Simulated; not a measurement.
Al2Pt: the effect of functional

Al2Pt:

```
Pt Al
1.0
     0.00000    3.01296    3.01296
     3.01296    0.00000    3.01296
     3.01296    3.01296    0.00000
Pt Al
1 2
Direct
  0.00000 0.00000 0.00000
  0.75000 0.75000 0.75000
  0.25000 0.25000 0.25000
```

The cell isn't the ideal one: volume scaled by 1.06.

Alike in all runs:

```yaml
Program: an electronic-structure code
Task: single point
Potentials_or_basis: all-electron LAPW, scalar-relativistic
Cutoff: 225 eV (chosen from the basis error)
Basis_error_allowed: 0.002 eV/atom
k_mesh: 8 × 8 × 8
Occupations: fermi-dirac, width 0.05 eV
Spin: no spin polarisation
```

Task: One run gave: pressure -10.4 GPa. Which functional did it use?
A. r2SCAN
B. LDA
C. PBEsol

Result: B.

| functional | pressure (GPa) |
| --- | --- |
| LDA | -10.4 |
| PBEsol | -7.8 |
| r2SCAN | -7.5 |

Time and hardware: 3 timed runs behind this (inputs of 3 atoms) took 7 to 9.1 s of wall time each, on 2 threads of Arm Neoverse V1. The hosts were shared, and the program was a development build.
